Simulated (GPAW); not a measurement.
# HgSe (F-43m) in GPAW: further runs, part 2 of 2

GPAW 26.7.0. The steps go on from the part before.

## 3. Equation of state, PBE+D3

File run.py:

```python
import spglib
from ase import Atoms
from ase.calculators.mixing import SumCalculator
from ase.eos import EquationOfState
from ase.io import Trajectory, read
from ase.units import GPa
from dftd3.ase import DFTD3
from gpaw import GPAW, PW

atoms = read('HgSe.cif')
cell, positions, numbers = spglib.find_primitive(
    (atoms.cell[:], atoms.get_scaled_positions(), atoms.numbers), symprec=1e-4)
atoms = Atoms(numbers, cell=cell, scaled_positions=positions, pbc=True)

traj = Trajectory('eos.traj', 'w')
volumes, energies = [], []
for x in [0.94, 0.96, 0.98, 1.0, 1.02, 1.04, 1.06]:
    a = atoms.copy()
    a.set_cell(atoms.cell * x**(1 / 3), scale_atoms=True)
    calc = GPAW(mode=PW(600),
                xc='PBE',
                kpts={'size': (6, 6, 6), 'gamma': True},
                occupations={'name': 'fermi-dirac', 'width': 0.05},
                nbands=18,
                convergence={'density': 1e-05, 'energy': 1e-05},
                maxiter=150,
                txt=f'eos-{x:.2f}.txt')
    a.calc = SumCalculator([calc, DFTD3(method='pbe', damping='d3zero')])
    energies.append(a.get_potential_energy())
    volumes.append(a.get_volume())
    p = -a.get_stress()[:3].mean() / GPa
    calc.write(f'eos-{x:.2f}.gpw')
    traj.write(a)
    print(f'{x:.2f} {volumes[-1]:10.4f} A^3 {energies[-1]:14.6f} eV {p:9.3f} GPa', flush=True)

v0, e0, B = EquationOfState(volumes, energies, eos='birchmurnaghan').fit()
print(f'V0 = {v0:.4f} A^3, E0 = {e0:.6f} eV, B0 = {B / GPa:.2f} GPa')
```

File HgSe.cif:

```cif
data_HgSe
_cell_length_a 6.07800000
_cell_length_b 6.07800000
_cell_length_c 6.07800000
_cell_angle_alpha 90.00000000
_cell_angle_beta 90.00000000
_cell_angle_gamma 90.00000000
_space_group_name_H-M_alt 'F-43m'
_space_group_name_Hall 'F -4 2 3'
_space_group_IT_number 216
loop_
_space_group_symop_operation_xyz
'x,y,z'
'y,-x,-z'
'-x,-y,z'
'-y,x,-z'
'x,-y,-z'
'y,x,z'
'-x,y,-z'
'-y,-x,z'
'z,x,y'
'-z,y,-x'
'z,-x,-y'
'-z,-y,x'
'-z,x,-y'
'z,y,x'
'-z,-x,y'
'z,-y,-x'
'y,z,x'
'-x,-z,y'
'-y,z,-x'
'x,-z,-y'
'-y,-z,x'
'x,z,y'
'y,-z,-x'
'-x,z,-y'
'x,y+1/2,z+1/2'
'y,-x+1/2,-z+1/2'
'-x,-y+1/2,z+1/2'
'-y,x+1/2,-z+1/2'
'x,-y+1/2,-z+1/2'
'y,x+1/2,z+1/2'
'-x,y+1/2,-z+1/2'
'-y,-x+1/2,z+1/2'
'z,x+1/2,y+1/2'
'-z,y+1/2,-x+1/2'
'z,-x+1/2,-y+1/2'
'-z,-y+1/2,x+1/2'
'-z,x+1/2,-y+1/2'
'z,y+1/2,x+1/2'
'-z,-x+1/2,y+1/2'
'z,-y+1/2,-x+1/2'
'y,z+1/2,x+1/2'
'-x,-z+1/2,y+1/2'
'-y,z+1/2,-x+1/2'
'x,-z+1/2,-y+1/2'
'-y,-z+1/2,x+1/2'
'x,z+1/2,y+1/2'
'y,-z+1/2,-x+1/2'
'-x,z+1/2,-y+1/2'
'x+1/2,y,z+1/2'
'y+1/2,-x,-z+1/2'
'-x+1/2,-y,z+1/2'
'-y+1/2,x,-z+1/2'
'x+1/2,-y,-z+1/2'
'y+1/2,x,z+1/2'
'-x+1/2,y,-z+1/2'
'-y+1/2,-x,z+1/2'
'z+1/2,x,y+1/2'
'-z+1/2,y,-x+1/2'
'z+1/2,-x,-y+1/2'
'-z+1/2,-y,x+1/2'
'-z+1/2,x,-y+1/2'
'z+1/2,y,x+1/2'
'-z+1/2,-x,y+1/2'
'z+1/2,-y,-x+1/2'
'y+1/2,z,x+1/2'
'-x+1/2,-z,y+1/2'
'-y+1/2,z,-x+1/2'
'x+1/2,-z,-y+1/2'
'-y+1/2,-z,x+1/2'
'x+1/2,z,y+1/2'
'y+1/2,-z,-x+1/2'
'-x+1/2,z,-y+1/2'
'x+1/2,y+1/2,z'
'y+1/2,-x+1/2,-z'
'-x+1/2,-y+1/2,z'
'-y+1/2,x+1/2,-z'
'x+1/2,-y+1/2,-z'
'y+1/2,x+1/2,z'
'-x+1/2,y+1/2,-z'
'-y+1/2,-x+1/2,z'
'z+1/2,x+1/2,y'
'-z+1/2,y+1/2,-x'
'z+1/2,-x+1/2,-y'
'-z+1/2,-y+1/2,x'
'-z+1/2,x+1/2,-y'
'z+1/2,y+1/2,x'
'-z+1/2,-x+1/2,y'
'z+1/2,-y+1/2,-x'
'y+1/2,z+1/2,x'
'-x+1/2,-z+1/2,y'
'-y+1/2,z+1/2,-x'
'x+1/2,-z+1/2,-y'
'-y+1/2,-z+1/2,x'
'x+1/2,z+1/2,y'
'y+1/2,-z+1/2,-x'
'-x+1/2,z+1/2,-y'
loop_
_atom_site_label
_atom_site_type_symbol
_atom_site_symmetry_multiplicity
_atom_site_Wyckoff_symbol
_atom_site_fract_x
_atom_site_fract_y
_atom_site_fract_z
_atom_site_occupancy
Hg1 Hg 4 a 0.0000000000 0.0000000000 0.0000000000 1
Se1 Se 4 c 0.2500000000 0.2500000000 0.2500000000 1
```

Potentials or basis: GPAW PAW data sets (gpaw-data 1.2.1), pw.

Launch:

```sh
$ OMP_NUM_THREADS=1 python run.py
```

Log:

```text
__  _  _
 | _ |_)|_||  |
 |__||  | ||/\| - 26.7.0

Input parameters:
  mode=PW(ecut=600.0),
  convergence={'density': 1e-05, 'energy': 1e-05},
  kpts=MonkhorstPack(size=(6, 6, 6), gamma=True),
  maxiter=150,
  nbands=18,
  occupations=Occupations(name='fermi-dirac', width=0.05),
  xc=XC(name='PBE')

Diagonalizing LCAO Hamiltonian
Converting LCAO to pw mode

           Se

       Hg

Atoms  # Å, Bohr magnetons
|   | symbol |        x |        y |        z |    initial magnetic moments |
|---|--------|----------|----------|----------|-----------------------------|
| 0 |     Hg | 0.000000 | 0.000000 | 0.000000 | ( 0.0000,  0.0000,  0.0000) |
| 1 |     Se | 1.488481 | 1.488481 | 1.488481 | ( 0.0000,  0.0000,  0.0000) |

Unit cell  # Å
| periodic |        x |        y |        z |  lengths |    angles |
|----------|----------|----------|----------|----------|-----------|
|      yes | 0.000000 | 2.976962 | 2.976962 | 4.210060 | 60.000000 |
|      yes | 2.976962 | 0.000000 | 2.976962 | 4.210060 | 60.000000 |
|      yes | 2.976962 | 2.976962 | 0.000000 | 4.210060 | 60.000000 |

Number of symmetries: 24
Symmetry operations  # r_c * U_cc + t_c -> r_c
|    | kind |            matrix            |
|----|------|------------------------------|
|  0 |  E   |  1, 0, 0,  0, 1, 0,  0, 0, 1 |
|  1 |  σ   |  1, 0, 0,  0, 0, 1,  0, 1, 0 |
|  2 |  σ   |  1, 0,-1,  0, 1,-1,  0, 0,-1 |
|  3 |  C3  |  1, 0,-1,  0, 0,-1,  0, 1,-1 |
|  4 |  C3  |  1,-1, 0,  0,-1, 1,  0,-1, 0 |
|  5 |  σ   |  1,-1, 0,  0,-1, 0,  0,-1, 1 |
|  6 |  σ   |  0, 1, 0,  1, 0, 0,  0, 0, 1 |
[... 144 lines left out ...]
- Maximum integral of absolute [dens]ity change: 1e-05 electrons / valence electron
- Maximum [total energy] change in last 3 cyles: 1e-05 eV / valence electron
- Maximum integral of absolute [eigenst]ate change: 4e-08 eV^2 / valence electron
maximum number of iterations: 150

SCF iterations
|iter     | |      energy | eigst |  dens |
|---------|-|-------------|-------|-------|
|iter:   1| |   -4.855658 | -0.12 |       |
|iter:   2| |   -4.795849 | -2.22 | -1.37 |
|iter:   3| |   -4.633211 | -1.79 | -1.41 |
|iter:   4| |   -4.647045 | -2.64 | -1.90 |
|iter:   5| |   -4.652571 | -3.14 | -2.28 |
|iter:   6| |   -4.652931 | -4.51 | -3.18 |
|iter:   7| |   -4.652988 | -5.08 | -3.70 |
|iter:   8| |   -4.652989c| -6.66 | -4.34 |
|iter:   9| |   -4.652989c| -7.52c| -4.99 |
|iter:  10| |   -4.652989c| -7.96c| -5.56c|

Converged in 10 steps
Energy contributions relative to reference atoms: (reference = -599259.310858)

Energy contributions:
  Kinetic:          40.603802
  Coulomb:         -33.782301
  Zero:             -2.203346
  External:          0.000000
  Xc:               -9.270671
  Entropy:          -0.000944
  Spinorbit:         0.000000
  ----------------------------
  Free energy:      -4.653461
  Extrapolated:     -4.652989

dipole moment: (-24.023871, -24.023871, -24.023871)  # |e|*Ang

Fermi level: 5.308
Eigenvalues  # (at kpt = [0.000, 0.000, 0.000])
| band index |      eig [eV] | occ [0-2] |
|------------|---------------|-----------|
|          0 |       -58.051 |     2.000 |
|        ... |               |           |
|          5 |        -2.410 |     2.000 |
|          6 |        -2.410 |     2.000 |
|          7 |        -1.583 |     2.000 |
|          8 |        -1.583 |     2.000 |
|          9 |         4.525 |     2.000 |
|         10 |         5.272 |     1.345 |
|         11 |         5.272 |     1.345 |
|         12 |         5.272 |     1.345 |
|         13 |        10.692 |     0.000 |
|         14 |        10.692 |     0.000 |
|         15 |        10.692 |     0.000 |
|         16 |        14.044 |     0.000 |
|         17 |        16.723 |     0.000 |

No gap
No difference between direct/indirect transitions

Stress tensor  # eV/Ang^3
|         x |         y |         z |
|-----------|-----------|-----------|
| -0.061702 | -0.000000 | -0.000000 |
| -0.000000 | -0.061702 | -0.000000 |
| -0.000000 | -0.000000 | -0.061702 |

# Writing to eos-0.94.gpw (mode='')
```

stdout:

```text
0.94    52.7655 A^3      -5.331443 eV     6.966 GPa
0.96    53.8882 A^3      -5.374489 eV     5.314 GPa
0.98    55.0108 A^3      -5.406569 eV     3.848 GPa
1.00    56.1335 A^3      -5.429024 eV     2.549 GPa
1.02    57.2562 A^3      -5.442867 eV     1.396 GPa
1.04    58.3788 A^3      -5.449130 eV     0.373 GPa
1.06    59.5015 A^3      -5.448602 eV    -0.536 GPa
V0 = 58.8448 A^3, E0 = -5.449680 eV, B0 = 48.01 GPa
```

eos-0.98.txt:

```text
SCF iterations
|iter     | |      energy | eigst |  dens |
|---------|-|-------------|-------|-------|
|iter:   1| |   -4.964169 | -0.15 |       |
|iter:   2| |   -4.904631 | -2.22 | -1.37 |
|iter:   3| |   -4.747499 | -1.79 | -1.41 |
|iter:   4| |   -4.761756 | -2.63 | -1.90 |
|iter:   5| |   -4.767042 | -3.15 | -2.29 |
[... 38 lines left out ...]
|         14 |        10.209 |     0.000 |
|         15 |        10.209 |     0.000 |
|         16 |        13.411 |     0.000 |
|         17 |        16.102 |     0.000 |

No gap
No difference between direct/indirect transitions

Stress tensor  # eV/Ang^3
|         x |         y |         z |
|-----------|-----------|-----------|
| -0.040791 | -0.000000 | -0.000000 |
| -0.000000 | -0.040791 |  0.000000 |
| -0.000000 |  0.000000 | -0.040791 |

# Writing to eos-0.98.gpw (mode='')
```

Results:

```
Equilibrium volume                      : 29.42 Å³/atom
Bulk modulus                            : 48 GPa
Pressure derivative of the bulk modulus : 5.3
```

Energy against volume, from the lowest point:
```tsv
volume (Å³/atom)	energy (meV/atom)
26.383	58.87
26.944	37.34
27.505	21.30
28.067	10.06
28.628	3.14
29.189	0.00
29.751	0.26
```

## 4. Against experiment

Step 3. Against the measured bulk modulus of HgSe, 51.6 GPa (quoted in “The pseudo-binary mercury chalcogenide alloy HgSe0.7S0.3 at high pressure: a mechanism of the zinc blende/cinnabar reconstructive phase transition”, 2002, arxiv:cond-mat/0209548), the calculated 48 GPa is off by -7.0 %. The fit is for a static lattice scaled at fixed shape and fixed fractional positions.
